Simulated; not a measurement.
# AlGaN2: a line through an energy map

How does the energy of AlGaN2 (P3m1, No. 156; 4 atoms in the cell) vary with lattice constant a (and b), at lattice constant c = 5.006 Å?

Method: DFT PBE, scalar-relativistic, plane waves, PAW.

17 further runs of the same task are left out: 17 set aside as unsound or not needed.

**1. The structure to begin with**

The structure is trigonal, space group P3m1 (No. 156). Conventional cell: a = 3.172 Å, b = 3.172 Å, c = 5.143 Å, α = 90.00°, β = 90.00°, γ = 120.00°. Al (site symmetry 3m) has 4 N at 1.91 to 1.92 Å as nearest neighbours. Ga (site symmetry 3m) has 4 N at 1.95 to 1.98 Å as nearest neighbours. N (site symmetry 3m) is surrounded by 3 Al at 1.92 Å and 1 Ga at 1.98 Å. N (site symmetry 3m) has 1 Al at 1.91 Å and 3 Ga at 1.95 Å as nearest neighbours.

Coordinates:

```xyz
4
Lattice="3.1721 0.0000 0.0000 -1.5861 2.7471 0.0000 0.0000 0.0000 5.1428" Properties=species:S:1:pos:R:3 pbc="T T T"
Al    0.0000    0.0000    5.1390
Ga    1.5861    0.9157    2.5572
N     1.5861    0.9157    0.5745
N     0.0000    0.0000    3.2306
```

It goes back to an entry of the Materials Project, which need not be the stable form.

This cell was relaxed beforehand with the same method: volume 11.20 Å³/atom, gap on the mesh 2.69 eV.

**2. What is varied**

The energy is mapped over the lattice constants a and c of the conventional cell.

- lattice constant a (and b): 7 values from 2.950 to 3.394 Å
- lattice constant c: 7 values from 4.731 to 5.554 Å

Nothing else is relaxed (fractional coordinates fixed). Energies count from the relaxed crystal. Points are written as (first, second).

**3. Point (2.950 Å, 5.006 Å)**

input.yaml reads:

```yaml
crystal:
  lattice:
    - [2.9501, 0.0, 0.0]
    - [-1.47505, 2.5548615437, 0.0]
    - [0.0, 0.0, 5.0056]
  atoms:
    - { symbol: Al, position: [0.0, 0.0, 0.9992699355] }
    - { symbol: Ga, position: [0.6666666667, 0.3333333333, 0.4972431078] }
    - { symbol: "N", position: [0.6666666667, 0.3333333333, 0.1117038913] }
    - { symbol: "N", position: [0.0, 0.0, 0.6281830753] }
basis:
  ecutwfc: 520.0
kpoints:
  mp_grid: { grid: [12, 12, 6] }
hamiltonian:
  xc: pbe
scf:
  occupations: { method: gaussian, width: 0.05 }
output:
  forces: true
  stress: true
  eigenvalues: true
```

Started as:

```
dft run input.yaml --threads 1 --pin off --max-ram 2048MiB --backend cpu --events-out ev --progress --plain --runs-dir out
```

Output, shortened:

```text
Warning: RAYON_NUM_THREADS=1 ignored (pool sized by the plan → 1); use --threads N
[...]
Pseudopotentials: kind: paw
Pseudopotential: Al, paw, valence charge 3, recommended cutoff 420 eV (normal), Al.paw
Pseudopotential: Ga, paw, valence charge 13, recommended cutoff 420 eV (normal), Ga.paw
Pseudopotential: N, paw, valence charge 5, recommended cutoff 420 eV (normal), N.paw
Functional definition: PBE
[...]
Crystal: 4 atoms, lattice volume = 37.728 Å³
Basis set: ecut = 520 eV, 1051 PW (Γ), exchange–correlation on 48×48×80 points (8 copies of the dense FFT grid, shifted against one another)
Bands: 17, of which v1, the nominal top of the filled ones, is band 13 counted from 1 (12 counted from 0)
Symmetry: 6 space group operations
Space group: P3m1 (ITA 156), of the structure as read, at distance tolerance 3.4e-5 Å
k-points: 100 of 864 (time reversal used)
[...]
SCF iter   1: F=—  HF=-5091.179555 eV  |F-HF|=—  |Δ(HF+E_count)|=         —  Δρ=2.78e-3  dr2=5.65e-3  ethr=1.77e-3  ⟨swp⟩=5.5  Hψ=8838  notcnv=0
[...]
SCF iter   6: F=-5091.178259 eV  HF=-5091.178259 eV  |F-HF|=8.01e-9  |Δ(HF+E_count)|=   1.28e-7  Δρ=6.63e-6  dr2=1.03e-8  ethr=3.85e-10  ⟨swp⟩=5.1  Hψ=8045  notcnv=0
[...]
SCF converged after 6 iterations
Free energy (F): -5091.178259 eV
[...]
E sigma→0 (E₀):  -5091.178259 eV
Fermi energy:    12.621833 eV
[...]
--- Forces (eV/Å), atoms counted from 1 ---
  atom   1  Al    -0.00000000     0.00000000    -0.70776879
  atom   2  Ga    -0.00000000    -0.00000000    -1.08705082
  atom   3  N      0.00000000     0.00000000     0.74802491
  atom   4  N      0.00000000    -0.00000000     1.04678728
[...]
--- Stress (GPa, compression-positive) ---
       55.576512      -0.000000       0.000000
       -0.000000      55.576512       0.000000
        0.000000      -0.000000      27.241364
  P = ⅓ Tr σ = 46.1315 GPa (461.315 kbar)
--- Band table (eV; the first three rows and the last of 100) ---
  k-point 0: bands = ["-6.2606", "-4.5346", "-2.7491", "-2.7491", "-2.2939", "-2.2939", "-1.7577", "3.0266", "9.4753", "9.4753", "10.2797", "10.7702", "10.7702", "14.4730", "17.7866", "21.0169", "22.6701"]
[...]
```

It took 8.7 s on 1 thread of Arm Neoverse V1, shared host; peak memory 0.38 GiB.

Energy on the map's scale: 242 meV/atom.

**4. Point (3.024 Å, 5.006 Å)**

Edit input.yaml of step 3 so:

```diff
@@ -2,4 +2,4 @@
   lattice:
-    - [2.9501, 0.0, 0.0]
-    - [-1.47505, 2.5548615437, 0.0]
+    - [3.0241, 0.0, 0.0]
+    - [-1.51205, 2.6189474236, 0.0]
     - [0.0, 0.0, 5.0056]
```

Started as:

```
dft run input.yaml --threads 1 --pin off --max-ram 2048MiB --backend cpu --events-out ev --progress --plain --runs-dir out
```

Output, shortened:

```text
Warning: RAYON_NUM_THREADS=1 ignored (pool sized by the plan → 1); use --threads N
[...]
[... 5 set-up lines as earlier in the session ...]
[...]
Crystal: 4 atoms, lattice volume = 39.644 Å³
Basis set: ecut = 520 eV, 1099 PW (Γ), exchange–correlation on 48×48×80 points (8 copies of the dense FFT grid, shifted against one another)
Bands: 17, of which v1, the nominal top of the filled ones, is band 13 counted from 1 (12 counted from 0)
[... 2 set-up lines as earlier in the session ...]
k-points: 100 of 864 (time reversal used)
[...]
SCF iter   6: F=-5091.703493 eV  HF=-5091.703493 eV  |F-HF|=1.49e-8  |Δ(HF+E_count)|=   8.71e-8  Δρ=7.08e-6  dr2=1.36e-8  ethr=3.85e-10  ⟨swp⟩=5.0  Hψ=8047  notcnv=0
[...]
SCF converged after 6 iterations
Free energy (F): -5091.703493 eV
[...]
E sigma→0 (E₀):  -5091.703493 eV
Fermi energy:    11.698884 eV
[...]
--- Forces (eV/Å), atoms counted from 1 ---
  atom   1  Al    -0.00000000     0.00000000    -0.23818066
  atom   2  Ga     0.00000000    -0.00000000    -0.47260713
  atom   3  N      0.00000000     0.00000000     0.28476286
  atom   4  N     -0.00000000    -0.00000000     0.42600992
[...]
--- Stress (GPa, compression-positive) ---
       33.202281       0.000000       0.000000
        0.000000      33.202281      -0.000000
        0.000000      -0.000000      21.459528
  P = ⅓ Tr σ = 29.2880 GPa (292.880 kbar)
--- Band table (eV; the first three rows and the last of 100) ---
  k-point 0: bands = ["-6.5551", "-4.9668", "-3.3912", "-3.3912", "-3.0136", "-3.0136", "-2.3681", "2.6687", "8.7147", "8.7147", "9.6637", "9.9490", "9.9490", "13.4483", "16.3908", "20.0995", "21.3180"]
[...]
```

It took 9.2 s on 1 thread of Arm Neoverse V1, shared host; peak memory 0.38 GiB.

On the map this point reads 111 meV/atom.

**5. Point (3.172 Å, 5.006 Å)**

Edit input.yaml of step 4 so:

```diff
@@ -2,4 +2,4 @@
   lattice:
-    - [3.0241, 0.0, 0.0]
-    - [-1.51205, 2.6189474236, 0.0]
+    - [3.1721314644, 0.0, 0.0]
+    - [-1.5860657322, 2.7471464323, 0.0]
     - [0.0, 0.0, 5.0056]
```

Started as:

```
dft run input.yaml --threads 1 --pin off --max-ram 2048MiB --backend cpu --events-out ev --progress --plain --runs-dir out
```

Output, shortened:

```text
Warning: RAYON_NUM_THREADS=1 ignored (pool sized by the plan → 1); use --threads N
[...]
[... 5 set-up lines as earlier in the session ...]
[...]
Crystal: 4 atoms, lattice volume = 43.620 Å³
Basis set: ecut = 520 eV, 1141 PW (Γ), exchange–correlation on 48×48×80 points (8 copies of the dense FFT grid, shifted against one another)
Bands: 17, of which v1, the nominal top of the filled ones, is band 13 counted from 1 (12 counted from 0)
[... 1 set-up line as earlier in the session ...]
Space group: P3m1 (ITA 156), of the structure as read, at distance tolerance 3.5e-5 Å
k-points: 100 of 864 (time reversal used)
[...]
SCF iter   6: F=-5092.101762 eV  HF=-5092.101762 eV  |F-HF|=2.56e-9  |Δ(HF+E_count)|=   5.31e-8  Δρ=5.65e-6  dr2=9.01e-9  ethr=3.85e-10  ⟨swp⟩=5.0  Hψ=7977  notcnv=0
[...]
SCF converged after 6 iterations
Free energy (F): -5092.101762 eV
[...]
E sigma→0 (E₀):  -5092.101762 eV
Fermi energy:    9.993892 eV
[...]
--- Forces (eV/Å), atoms counted from 1 ---
  atom   1  Al     0.00000000     0.00000000     0.36817827
  atom   2  Ga     0.00000000    -0.00000000     0.31477680
  atom   3  N     -0.00000000     0.00000000    -0.30711409
  atom   4  N      0.00000000     0.00000000    -0.37583787
[...]
--- Stress (GPa, compression-positive) ---
        1.708988       0.000000       0.000000
       -0.000000       1.708988      -0.000000
        0.000000      -0.000000      12.640509
  P = ⅓ Tr σ = 5.3528 GPa (53.528 kbar)
--- Band table (eV; the first three rows and the last of 100) ---
  k-point 0: bands = ["-7.1045", "-5.8146", "-4.6164", "-4.6164", "-4.3584", "-4.3584", "-3.4789", "2.0235", "7.3522", "7.3522", "8.5006", "8.5202", "8.5202", "11.4670", "13.8867", "18.4384", "18.9002"]
[...]
```

Wall time 11 s (1 thread of Arm Neoverse V1, shared host); peak memory 0.39 GiB.

That is 11 meV/atom from the zero.

**6. Point (3.246 Å, 5.006 Å)**

Edit input.yaml of step 5 so:

```diff
@@ -2,4 +2,4 @@
   lattice:
-    - [3.1721314644, 0.0, 0.0]
-    - [-1.5860657322, 2.7471464323, 0.0]
+    - [3.2461, 0.0, 0.0]
+    - [-1.62305, 2.8112050632, 0.0]
     - [0.0, 0.0, 5.0056]
@@ -22 +22,5 @@
   eigenvalues: true
+  write_density: true
+  write_potential: true
+  elf: true
+  volumetric_format: npy
```

Started as:

```
dft run input.yaml --threads 1 --pin off --max-ram 2048MiB --backend cpu --events-out ev --progress --plain --runs-dir out
```

Output:

```text
Warning: RAYON_NUM_THREADS=1 ignored (pool sized by the plan → 1); use --threads N
Engine: dft, aarch64-unknown-linux-gnu
[... 5 set-up lines as earlier in the session ...]
  parameter kappa = 0.804
  parameter beta = 0.06672455060314922
  exchange = pbe_x(kappa = kappa, mu = beta*pi^2/3)
  correlation = pbe_c(beta = beta)
Crystal: 4 atoms, lattice volume = 45.678 Å³
Basis set: ecut = 520 eV, 1219 PW (Γ), exchange–correlation on 50×50×80 points (8 copies of the dense FFT grid, shifted against one another)
Bands: 17, of which v1, the nominal top of the filled ones, is band 13 counted from 1 (12 counted from 0)
[... 1 set-up line as earlier in the session ...]
Space group: P3m1 (ITA 156), of the structure as read, at distance tolerance 3.6e-5 Å
k-points: 100 of 864 (time reversal used)
Non-local potential: Al, projectors of the file, l = 0: 2, l = 1: 2, l = 2: 1
Non-local potential: Ga, projectors of the file, l = 0: 2, l = 1: 2, l = 2: 3, l = 3: 1
Non-local potential: N, projectors of the file, l = 0: 2, l = 1: 2, l = 2: 1
PAW form: soft (Blöchl's): semilocal exchange-correlation on the pseudo side does not see the compensation charge
PAW one-centre angular grid: Al, 110 points (default); XC on 64 Gauss nodes
PAW one-centre angular grid: Ga, 590 points (default); XC on 64 Gauss nodes
PAW one-centre angular grid: N, 110 points (default); XC on 64 Gauss nodes
Initial density: superposition of atomic densities (neutral atoms: chi_scale 0, normalization atom), corrected by the library's trained network
Initial wavefunctions: pseudopotential atomic-orbital guess
Functional: x = pbe(κ = 0.804, μ = 0.2195149727645171), c = pbe(β = 0.06672455060314922)
SCF iter   1: F=—  HF=-5092.051911 eV  |F-HF|=—  |Δ(HF+E_count)|=         —  Δρ=1.75e-3  dr2=2.62e-3  ethr=1.77e-3  ⟨swp⟩=5.4  Hψ=8610  notcnv=0
preconditioner: auto → none  [insulator: Δε(μ)=2.561 eV  Ē_g=15.313 eV  σ=0.050 eV  W_gap=1.00  n_scr=8 (ndim 8)  ℏωp=28.0 eV  f_vac=0.000  D(μ)=0.00/eV (n_scr^D=0)  ε∞_Penn≈4.3]
SCF iter   2: F=—  HF=-5092.051727 eV  |F-HF|=—  |Δ(HF+E_count)|=   1.84e-4  Δρ=7.66e-4  dr2=3.42e-4  ethr=1.01e-5  ⟨swp⟩=2.5  Hψ=3543  notcnv=0
SCF iter   3: F=—  HF=-5092.051732 eV  |F-HF|=—  |Δ(HF+E_count)|=   4.91e-6  Δρ=2.58e-4  dr2=5.02e-5  ethr=1.31e-6  ⟨swp⟩=2.8  Hψ=2888  notcnv=0
SCF iter   4: F=—  HF=-5092.051821 eV  |F-HF|=—  |Δ(HF+E_count)|=   8.91e-5  Δρ=9.91e-5  dr2=1.49e-6  ethr=1.93e-7  ⟨swp⟩=2.9  Hψ=2931  notcnv=0
SCF iter   5: F=—  HF=-5092.051824 eV  |F-HF|=—  |Δ(HF+E_count)|=   2.27e-6  Δρ=2.32e-5  dr2=1.30e-7  ethr=5.74e-9  ⟨swp⟩=2.0  Hψ=2847  notcnv=0
SCF iter   6: F=-5092.051824 eV  HF=-5092.051824 eV  |F-HF|=2.93e-9  |Δ(HF+E_count)|=   2.82e-8  Δρ=5.08e-6  dr2=7.58e-9  ethr=3.85e-10  ⟨swp⟩=8.5  Hψ=12102  notcnv=0
SCF 1 converged in 6 iterations: F = -5092.051824 eV  dr2 = 7.58e-9
SCF converged after 6 iterations
Free energy (F): -5092.051824 eV
Harris-Foulkes:  -5092.051824 eV  (|F-HF|=2.93e-9)
Internal energy: -5092.051824 eV  (E = F + TS)
E sigma→0 (E₀):  -5092.051824 eV
Fermi energy:    9.239994 eV
--- Per-component energies (eV) ---
  E_band       = -10.600277
  E_kinetic    = 402.895907
  E_local      = -2571.997656  (includes V_loc(G=0)·N_el)
  E_nonlocal   = 530.026239
  E_hartree    = 1165.258633
  E_xc         = -229.448551
  E_vxc        = -240.559751  (∫ρ·V_xc dr)
  E_paw        = -2715.775563  (= ΣΔE_a)
  E_vpaw       = -461.484456  (= ΣTr[D̂ρ^β])
  E_aug_tail   = 0.000004  (compensation charges beyond the density's cutoff)
  E_ewald      = -1673.010837
  E_smearing   = -0.000000  (= −TS)
  E_closure    = -0.000000  (closes the sum)
  Σ components = -5092.051824   (vs F -5092.051824, Δ=0.00e0)
--- Forces (eV/Å), atoms counted from 1 ---
  atom   1  Al     0.00000000     0.00000000     0.54580416
  atom   2  Ga    -0.00000000     0.00000000     0.54539683
  atom   3  N      0.00000000     0.00000000    -0.47692933
  atom   4  N      0.00000000     0.00000000    -0.61425324
  max |Σ_I F_I| component: 1.84e-5 eV/Å
--- Stress (GPa, compression-positive) ---
       -8.972762      -0.000000       0.000000
        0.000000      -8.972762       0.000000
        0.000000       0.000000       9.234895
  P = ⅓ Tr σ = -2.9035 GPa (-29.035 kbar)
--- Band table (eV; the first three rows and the last of 100) ---
  k-point 0: bands = ["-7.3633", "-6.2347", "-5.1979", "-5.1979", "-4.9847", "-4.9847", "-3.9778", "1.7302", "6.7410", "6.7410", "7.8977", "7.8977", "7.9503", "10.5297", "12.7664", "17.6815", "17.8198"]
  k-point 1: bands = ["-7.2721", "-6.2584", "-5.1980", "-5.1980", "-4.9852", "-4.9852", "-4.1973", "2.1412", "6.7938", "6.7938", "7.3142", "7.8406", "7.8406", "11.0715", "12.8632", "17.4974", "17.7906"]
  k-point 2: bands = ["-7.0349", "-6.3461", "-5.1981", "-5.1981", "-4.9861", "-4.9861", "-4.6130", "3.1381", "6.1020", "6.9221", "6.9221", "7.7037", "7.7037", "11.9623", "13.0543", "17.1221", "17.8072"]
  k-point 99: bands = ["-6.3604", "-5.7719", "-5.1185", "-5.0477", "-5.0018", "-4.2495", "-3.4492", "1.9888", "3.0423", "4.0498", "4.2616", "6.8632", "7.1097", "14.6776", "15.0027", "15.1885", "15.6373"]
```

Run time: 16 s. Hardware: 1 thread of Arm Neoverse V1, shared host; peak memory 0.39 GiB.

Density in a lattice plane of the grid's cell (edges 3.25 and 5.01 Å, at 0.000 of the third edge), which holds Al and N.

Ten even steps from '0' (0.06 e/Å³) to '9' (3.70 e/Å³):
```
0000000000000000
0000000000000000
1000000000000000
2210000000000012
5431000000000134
9852100000001258
9974100000001479
9973210000012379
7642110000001246
3321100000001123
1100000000000001
0000000000000000
0000000000000000
0000000000000000
0000000000000000
0000000000000000
0000000000000000
0000000111000000
0000000000000000
0000000000000000
```
Columns run along the first of these edges and rows up along the second, over one cell in 16 and 20 even steps from the bottom left corner. Atoms in the plane (fractional): Al at (1.00, 1.00), N at (1.00, 0.63).

ELF in the same plane.

Ten even steps from ' ' (0.01) to '@' (0.90):
```
        ::====++++++====::      
::::........::::::::::........::
%%%%##++--....      ....--++##%%
@@@@@@##++::..      ..::++##@@@@
@@@@@@%%##==::..  ..::==##%%@@@@
**##%%%%##++--......--++##%%%%##
  ::**%%%%**--::..::--**%%%%**::
..--##%%%%**--::..::--**%%%%##--
**##%%%%##++::::..::::++##%%%%##
%%%%%%%%**--::::::::::--**%%%%%%
####**++==::::::::::::::==++**##
====--::::..............::::--==
................................
        ....::::::::::....      
    ....::--==========--::....  
  ....--==++++******++++==--....
    ::==****##########****==::  
    ..==**##%%##########**==    
      ::**##%%%%##%%%%##**::    
      ..==**##########**==..    
```
Columns run along the first of these edges and rows up along the second, over one cell in 16 and 20 even steps from the bottom left corner. Atoms in the plane (fractional): Al at (1.00, 1.00), N at (1.00, 0.63).

Both are smooth fields of the valence electrons: close to the nuclei they are not physical.

Maxima of ELF outside the ion cores: 0.90 on the N–Al line, 0.7 Å from N; 0.84 on the N–Ga line, 0.7 Å from N; 0.82 in the shell around N, 0.6 Å from N.

Energy on the map's scale: 24 meV/atom.

**7. The run at (3.394 Å, 5.006 Å)**

Edit input.yaml of step 6 so:

```diff
@@ -2,4 +2,4 @@
   lattice:
-    - [3.2461, 0.0, 0.0]
-    - [-1.62305, 2.8112050632, 0.0]
+    - [3.3942, 0.0, 0.0]
+    - [-1.6971, 2.9394634255, 0.0]
     - [0.0, 0.0, 5.0056]
@@ -22,5 +22 @@
   eigenvalues: true
-  write_density: true
-  write_potential: true
-  elf: true
-  volumetric_format: npy
```

Started as:

```
dft run input.yaml --threads 1 --pin off --max-ram 2048MiB --backend cpu --events-out ev --progress --plain --runs-dir out
```

Output, shortened:

```text
Warning: RAYON_NUM_THREADS=1 ignored (pool sized by the plan → 1); use --threads N
[...]
[... 5 set-up lines as earlier in the session ...]
[...]
Crystal: 4 atoms, lattice volume = 49.942 Å³
Basis set: ecut = 520 eV, 1351 PW (Γ), exchange–correlation on 54×54×80 points (8 copies of the dense FFT grid, shifted against one another)
Bands: 17, of which v1, the nominal top of the filled ones, is band 13 counted from 1 (12 counted from 0)
[... 1 set-up line as earlier in the session ...]
Space group: P3m1 (ITA 156), of the structure as read, at distance tolerance 3.7e-5 Å
k-points: 100 of 864 (time reversal used)
[...]
SCF iter   6: F=-5091.604377 eV  HF=-5091.604377 eV  |F-HF|=1.02e-8  |Δ(HF+E_count)|=   3.73e-8  Δρ=5.17e-6  dr2=9.54e-9  ethr=3.85e-10  ⟨swp⟩=5.0  Hψ=7640  notcnv=0
[...]
SCF converged after 6 iterations
Free energy (F): -5091.604377 eV
[...]
E sigma→0 (E₀):  -5091.604377 eV
Fermi energy:    7.843107 eV
[...]
--- Forces (eV/Å), atoms counted from 1 ---
  atom   1  Al    -0.00000000    -0.00000000     0.72876004
  atom   2  Ga     0.00000000     0.00000000     0.78919181
  atom   3  N      0.00000000     0.00000000    -0.64390496
  atom   4  N      0.00000000    -0.00000000    -0.87401537
[...]
--- Stress (GPa, compression-positive) ---
      -23.166005       0.000000       0.000000
        0.000000     -23.166005      -0.000000
        0.000000      -0.000000       3.802606
  P = ⅓ Tr σ = -14.1765 GPa (-141.765 kbar)
--- Band table (eV; the first three rows and the last of 100) ---
  k-point 0: bands = ["-7.8634", "-7.0646", "-6.2994", "-6.2994", "-6.1524", "-6.1524", "-4.8734", "1.1895", "5.6377", "5.6377", "6.8001", "6.8001", "6.9039", "8.7823", "10.7549", "15.8776", "15.8776"]
[...]
```

Run time: 11 s. Hardware: 1 thread of Arm Neoverse V1, shared host; peak memory 0.41 GiB.

On the map this point reads 136 meV/atom.

**8. The line in numbers**

```
lattice constant a (and b) (Å)  step  energy (meV/atom)  slope (meV/atom per Å)  pressure (GPa)  band gap on the k-mesh (eV)  largest force on an atom (eV/Å)
                         2.950     3                242                   −2218              46                         3.70                             1.09
                         3.024     4                111                   −1358              29                         3.50                             0.47
                         3.098     –                 37                    −651              16                         3.24                             0.11
                         3.172     5                 11                     −73               5                         2.95                             0.38
                         3.246     6                 24                     394              −3                         2.58                             0.61
                         3.320     –                 67                     769              −9                         2.21                             0.78
                         3.394     7                136                    1064             −14                         1.88                             0.87
```

Energies count from the relaxed crystal. Rows without a step come from runs not printed here or follow by symmetry. Slopes come from the forces (and the stress, where the cell changes), not from differences of energies.

In words: The lowest point of the line is at 3.172 Å, 11 meV/atom from the zero. A fit to energies and slopes at the lowest point and its two neighbours puts the minimum at 3.1828 Å, with a curvature of about 6800 meV/atom per Å². The well is lopsided: two grid steps out, the energy rises by 100 meV/atom towards smaller values and 56 meV/atom towards larger ones. The highest point computed, at 2.950 Å, lies 231 meV/atom above the lowest. This is one cut through a surface in two coordinates; the map's lowest point lies off it.

These are semilocal Kohn-Sham gaps, which aren't the measured quantity. Such gaps usually fall short of the measured ones.
